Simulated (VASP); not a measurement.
# CdS: G0W0 on PBEsol, bands on a path

CdS, F-43m (no. 216), 2 atoms in the cell. PBEsol, GW bands on a path; PAW potentials Cd_GW, S_GW (PBE set).

GW scheme: G0W0; Iterations: 1; Orbital cutoff (eV): 300; Response cutoff (eV): 160; Empty bands, in units of the plane waves under the response cutoff: 1; Frequency points: 96.

## Input

INCAR.step1:
```
  PREC = Accurate
  ENCUT = 300
  ISMEAR = 0
  SIGMA = 0.05
  LASPH = T
  LREAL = F
  GGA = PS
  ALGO = Normal
  EDIFF = 1E-8
  NELM = 150
  LWAVE = T
  LCHARG = F
  KPAR = 4
```

INCAR.step2, as INCAR.step1 but for:
```
- ALGO = Normal
- NELM = 150
+ ALGO = Exact
+ NELM = 1
+ ISTART = 1
+ NBANDS = 240
+ LOPTICS = T
```

INCAR.step3:
```
  PREC = Accurate
  ENCUT = 300
  ISMEAR = 0
  SIGMA = 0.05
  LASPH = T
  LREAL = F
  GGA = PS
  ALGO = EVGW0
  NBANDS = 240
  NBANDSGW = 17
  ENCUTGW = 160
  NOMEGA = 96
  PRECFOCK = Fast
  ISTART = 1
  LWAVE = F
  LCHARG = F
  NELMGW = 1
  OMEGAMAX = 20
  KPAR = 4
```

KPOINTS:
```
k-points
0
Gamma
  6 6 6
```

KPOINTS_OPT:
```
path GXWKGLUWLK,UX
12
line-mode
reciprocal
 0.0000000000  0.0000000000  0.0000000000  G
 0.5000000000  0.0000000000  0.5000000000  X

 0.5000000000  0.0000000000  0.5000000000  X
 0.5000000000  0.2500000000  0.7500000000  W

 0.5000000000  0.2500000000  0.7500000000  W
 0.3750000000  0.3750000000  0.7500000000  K

 0.3750000000  0.3750000000  0.7500000000  K
 0.0000000000  0.0000000000  0.0000000000  G

 0.0000000000  0.0000000000  0.0000000000  G
 0.5000000000  0.5000000000  0.5000000000  L

 0.5000000000  0.5000000000  0.5000000000  L
 0.6250000000  0.2500000000  0.6250000000  U

 0.6250000000  0.2500000000  0.6250000000  U
 0.5000000000  0.2500000000  0.7500000000  W

 0.5000000000  0.2500000000  0.7500000000  W
 0.5000000000  0.5000000000  0.5000000000  L

 0.5000000000  0.5000000000  0.5000000000  L
 0.3750000000  0.3750000000  0.7500000000  K

 0.6250000000  0.2500000000  0.6250000000  U
 0.5000000000  0.0000000000  0.5000000000  X
```

POSCAR:
```
CdS
1.0
    0.0000000000      2.9165000000      2.9165000000
    2.9165000000      0.0000000000      2.9165000000
    2.9165000000      2.9165000000      0.0000000000
Cd S
1 1
Direct
    0.0000000000      0.0000000000      0.0000000000
    0.7500000000      0.7500000000      0.7500000000
```

Commands (each step's output is kept before the next begins):
```
cat potpaw_PBE.64/Cd_GW/POTCAR potpaw_PBE.64/S_GW/POTCAR > POTCAR
cp INCAR.step1 INCAR
mpirun -np 4 vasp_std > vasp.out
rm KPOINTS_OPT
cp INCAR.step2 INCAR
mpirun -np 4 vasp_std > vasp.out
cp INCAR.step3 INCAR
mpirun -np 4 vasp_std > vasp.out
```

## Result

- Quasiparticle gap on the path (eV): 1.97
- Starting gap on the path (eV): 0.99
- Direct quasiparticle gap on the path (eV): 1.97
- Direct starting gap on the path (eV): 0.99
- Correction of the gap between the band edges on the mesh (eV): 0.97
- Shift of the valence top (eV): -0.80
- Shift of the conduction bottom (eV): 0.17

Band edges at the points of the path that lie on the mesh, from the valence top (eV):

| point | highest filled, start | highest filled, quasiparticle | lowest empty, start | lowest empty, quasiparticle |
|---|---|---|---|---|
| G | 0.00 | 0.00 | 0.99 | 1.97 |
| X | -1.91 | -1.96 | 3.39 | 4.38 |
| L | -0.77 | -0.79 | 2.88 | 4.00 |

The bands on the path are those of PBEsol moved by quasiparticle shifts. At path points that lie on the mesh the shifts are the computed ones, and between them they are interpolated.

VASP 6.6.1 took 912 s on 4 cores (Intel Xeon Platinum 8259CL @ 2.50GHz (Skylake/Cascade Lake)), a shared host.
